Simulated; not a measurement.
Input and command of a calculation (plane waves; scalar-relativistic PAW potentials unless the input names others):

```yaml
crystal:
  lattice:
    - [0.0, 2.2472913717, 2.2472913717]
    - [2.2472913717, 0.0, 2.2472913717]
    - [2.2472913717, 2.2472913717, 0.0]
  atoms:
    - { symbol: B, position: [0.0, 0.0, 0.0], spin: 2.0 }
    - { symbol: P, position: [0.75, 0.75, 0.75] }
basis:
  ecutwfc: 420
kpoints:
  mp_grid: { grid: [10, 10, 10] }
hamiltonian:
  xc: pbesol
scf:
  occupations: { method: fixed }
  max_iter: 100
output:
  forces: true
  eigenvalues: true
  stress: true
```

```bash
dft run input.yaml --threads 1 --pin off --max-ram 3072MiB --backend cpu --events-out ev --progress --plain --runs-dir out
```

Question: What will the program do with this input?

Answer: The program refuses it, because of a moment without spin polarisation (crystal.atoms[0].spin: not typed → 2.0). Without that key it is accepted.

Abridged log:
```
Error: inconsistent input (magnetization.spin_polarized): false but per-atom `spin:`, `per_species`, `initial_magnetization`, `magnetic_field`, or `spin_locking` is set
```